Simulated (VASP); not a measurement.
Set up this calculation in VASP 6.6.1, as an ASE script.

```
Task                   : single point
Functional             : PBE
Potentials or basis    : VASP PAW PBE potentials, release 64 (Ti_sv_GW, S_GW)
Cutoff                 : 550 eV
k mesh                 : 9 × 9 × 5
Occupations            : gaussian, width 0.1 eV
Spin                   : no spin polarisation
Further INCAR settings : ALGO = Normal; EDIFF = 1.00e-07; NBANDS = 19
```

The structure of TiS2 lies in TiS2.cif:

```cif
data_TiS2
_cell_length_a 3.41200000
_cell_length_b 3.41200000
_cell_length_c 5.69500000
_cell_angle_alpha 90.00000000
_cell_angle_beta 90.00000000
_cell_angle_gamma 120.00000000
_space_group_name_H-M_alt 'P1'
_space_group_name_Hall 'P 1'
_space_group_IT_number 1
loop_
_space_group_symop_operation_xyz
'x,y,z'
loop_
_atom_site_label
_atom_site_type_symbol
_atom_site_symmetry_multiplicity
_atom_site_Wyckoff_symbol
_atom_site_fract_x
_atom_site_fract_y
_atom_site_fract_z
_atom_site_occupancy
Ti1 Ti 1 a 0.0000000000 0.0000000000 0.0000000000 1
S1 S 1 a 0.6666666667 0.3333333333 0.7500000000 1
S2 S 1 a 0.3333333333 0.6666666667 0.2500000000 1
```

The input as run:

run.py

```python
from ase.calculators.vasp import Vasp
from ase.dft.bandgap import bandgap
from ase.io import read

atoms = read('TiS2.cif')
calc = Vasp(
    directory='calc',
    xc='pbe',
    pp='PBE',
    setups='gw',
    prec='Accurate',
    encut=550,
    ediff=1e-07,
    ismear=0,
    sigma=0.1,
    lreal=False,
    lasph=True,
    nelm=100,
    algo='Normal',
    isif=2,
    lwave=False,
    lcharg=True,
    lelf=True,
    lvhar=True,
    kpts=[9, 9, 5],
    gamma=True,
    nbands=19,
)
atoms.calc = calc

print('energy (eV):', atoms.get_potential_energy())
print('free energy (eV):', atoms.get_potential_energy(force_consistent=True))
print('forces (eV/A):')
print(atoms.get_forces())
print('stress (eV/A^3, Voigt):', atoms.get_stress())
print('Fermi level (eV):', calc.get_fermi_level())
gap, top, bottom = bandgap(calc)
print('band gap (eV):', gap, 'from (spin, k, band)', top, 'to', bottom)
```

Potentials or basis: VASP PAW PBE potentials, release 64 (Ti_sv_GW, S_GW).

The run is started by

```bash
$ python run.py
```

Results of the run:

| Quantity | Value |
| --- | --- |
| Pressure | 0.0 GPa |
| Largest force | 0.137 eV/Å |
| Band gap on the k mesh | none (metal or under the smearing width) |

Wall time 72 s on 1 thread of Intel(R) Xeon(R) 6975P-C (Granite Rapids), with other jobs on the host, peak memory 0.23 GiB.
